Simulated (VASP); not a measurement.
TaC, 2 atoms in the cell. It takes space group Fm-3m (No. 225, cubic). The conventional cell has a = 4.446 Å, b = 4.446 Å, c = 4.446 Å, α = 90.00°, β = 90.00°, γ = 90.00°. Ta (site symmetry m-3m) has 6 C at 2.22 Å as nearest neighbours. Around C (site symmetry m-3m) lie 6 Ta at 2.22 Å. 

* Program: VASP 6.6.1
* Task: single point
* Functional: PBE
* Potentials or basis: VASP PAW PBE potentials, release 64 (Ta_sv_GW, C_GW)
* Cutoff: 500 eV
* k mesh: 5 × 5 × 5
* Occupations: gaussian, width 0.02 eV
* Spin: no spin polarisation
* Further INCAR settings: ALGO = Fast; EDIFF = 1e-06

Potentials or basis: VASP PAW PBE potentials, release 64 (Ta_sv_GW, C_GW).

Command:

```sh
$ cat potpaw_PBE.64/Ta_sv_GW/POTCAR potpaw_PBE.64/C_GW/POTCAR > POTCAR
$ mpirun -np 1 vasp_std > vasp.out
```

Hardware: 1 thread of Intel(R) Xeon(R) Platinum 8488C (Sapphire Rapids) (shared host).

**Question.** Estimate the wall time of this run.

**Answer.** Run time: 7 s on 1 thread of Intel(R) Xeon(R) Platinum 8488C (Sapphire Rapids), on a shared host, peak memory 0.13 GiB. Counts: scf iterations 18, k points 10.
